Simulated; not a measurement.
**AgB2: pressure against volume**

AgB2, P6/mmm, a = 3.022 Å, c = 4.057 Å. The structure is a COD entry; whether it is the stable form wasn't checked. The program: PBE, PAW, 420 eV, Γ-centred 18×18×10 mesh on 3 atoms, Gaussian smearing 0.10 eV; no spin polarisation. Shape and atoms are relaxed at each volume; pressure is positive in compression.

```tsv
V (Å³/atom)	P (GPa)
9.415	24.16
9.736	16.47
10.057	10.01
10.378	4.57
10.699	-0.01
11.020	?
11.341	-7.05
11.769	-10.50
```

Q: Take V0 = 10.699 Å³/atom, count pressures from its P0 = -0.01 GPa, fit the third-order Birch–Murnaghan form to the other rows, and predict the missing pressure.

A: With the Eulerian strain f = ½[(V0/V)^(2/3) − 1] and y = (P − P0)/[3f(1 + 2f)^(5/2)], the form is the line y = B0 + 1.5 B0 (B0′ − 4) f. Rows (f, y): 0.04448, 146.4; 0.03245, 144.7; 0.02106, 143.1; 0.01026, 141.4; -0.01905, 135.7; -0.03078, 133.2. Means f = 0.009737, y = 140.75; Σ(Δf)² = 0.004322, ΣΔfΔy = 0.7642; the slope is their ratio. y = 139.0 + 176.8 f GPa, so B0 = 139.0 GPa and B0′ = 4 + 2 × (176.8)/(3 × 139.0) = 4.85. At V = 11.020, f = -0.00976, y = 137.27 and P = -3.84 GPa. The run gave -3.84 GPa, the same to the digits shown.

Wall times with 3 atoms in the input, where recorded: PBE cell relaxation, 48 s; PBE fixed-volume relaxation (7 runs), 61 to 72 s each. They ran on one thread of Intel Xeon at 2.5 GHz (Skylake/Cascade Lake). The times give a sense of scale, and aren't a controlled comparison. The hosts were shared, so the times are rough. The program was a development build.
